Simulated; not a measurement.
## Structure relaxation of TaSe2

The calculation used DFT PBE, scalar-relativistic, plane waves, PAW. Cutoff 420 eV, Γ-centred k mesh, Gaussian smearing, no spin polarisation in the final step.

A relaxed cell is given with its space group left out.

```
CELL_PARAMETERS angstrom
3.47117 0.00000 0.00000
-1.73559 3.00612 0.00000
0.00000 0.00000 28.42420
ATOMIC_POSITIONS crystal
Ta 0.66667 0.33333 0.25002
Ta 0.66667 0.33333 0.74998
Ta 0.33333 0.66667 0.00000
Ta 0.66667 0.33333 0.50000
Se 0.00000 0.00000 0.30897
Se 0.00000 0.00000 0.69103
Se 0.33333 0.66667 0.44104
Se 0.33333 0.66667 0.55896
Se 0.00000 0.00000 0.19105
Se 0.66667 0.33333 0.94103
Se 0.00000 0.00000 0.80895
Se 0.66667 0.33333 0.05897
```

Energies over the elements count from the elements' standard structures at the same level, with no empirical corrections.

Q: What space group does it have?

A: P-6m2 (No. 187). Conventional cell: a = 3.471 Å, c = 28.424 Å. Ta on Wyckoff site i (2 atoms of the primitive cell) has 6 Se at 2.61 Å; around Ta on Wyckoff site c (1 atom of the primitive cell) lie 6 Se at 2.61 Å; Ta on Wyckoff site f (1 atom of the primitive cell) is coordinated by 6 Se at 2.61 Å; Se on Wyckoff site g (2 atoms of the primitive cell) has 3 Ta at 2.61 Å.

Q: What is its formation energy per atom?

A: -0.82 eV/atom.

Q: Is it a metal?

A: Yes, bands cross the Fermi level on the 12×12×2 mesh.

The final run used a 12×12×2 mesh on its 12-atom cell and 0.10 eV smearing. For metals, differences of a few meV/atom aren't resolved. Weakly bound directions are ill-defined at this level, which has no dispersion term. Spin–orbit coupling is left out.

This form isn't the usual stable structure of the compound.

Cost: 2 runs of about 21 core-minutes in all, on Arm Neoverse V1 (shared hosts).